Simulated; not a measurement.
Runs of the program on CaAs2Pd2. Symmetry: I4/mmm, No. 139, tetragonal system. The conventional cell has a = 4.310 Å, b = 4.310 Å, c = 10.227 Å, α = 90.00°, β = 90.00°, γ = 90.00°. Around Pd (site symmetry -4m2) lie 4 As at 2.53 Å. As (site symmetry 4mm) has 1 As at 2.46 Å and 4 Pd at 2.53 Å as nearest neighbours. Around Ca (site symmetry 4/mmm) lie 8 As at 3.29 Å and 8 Pd at 3.34 Å. The cell is a database's computed one.

```tsv
level	gap on the mesh (eV)	pressure (GPa)	relaxed volume (Å³/atom)	largest force (eV/Å)
PBEsol+D3(BJ)-ATM	none	0.0	17.90	0.01
PBEsol+D3(BJ)	none	0.0	(a)	0.01
PBEsol	none	0.0	18.53	-
PBEsol+D4	none	0.0	18.18	-
```

Alike in all rows: task relaxation of cell and atoms; potentials or basis built-in PAW; no spin polarisation; cell relaxed; k mesh 9 × 9 × 9; cutoff (eV) 420; smearing fermi-dirac 0.05 eV.

Q: Estimate the missing entries.

A: (a) 17.76.

Caveats: the plane-wave basis is chosen anew once the cell has moved, so the energies of steps on either side of that aren't comparable; the PAW data sets come from PBE, with cores solved anew for the run's functional, which leaves a small shift of forces and pressure; pairwise dispersion overbinds metals, which lowers pressure and volume (some runs).

A k mesh can miss the band edges, and the runs leave out spin-orbit coupling on As, Pd.

A gap of «none» marks a metal or a gap under the smearing width.

Cost: 4 timed runs behind this (inputs of 5 atoms) took 89 s to 1.7 min of wall time each, on one thread of Intel Xeon at 2.3 GHz. For example: PBEsol+D4 cell relaxation, 89 s; PBEsol cell relaxation, 96 s; PBEsol+D3(BJ) cell relaxation, 1.7 min. Each time covers all that its run computed. The hosts were shared, and the program was a development build.
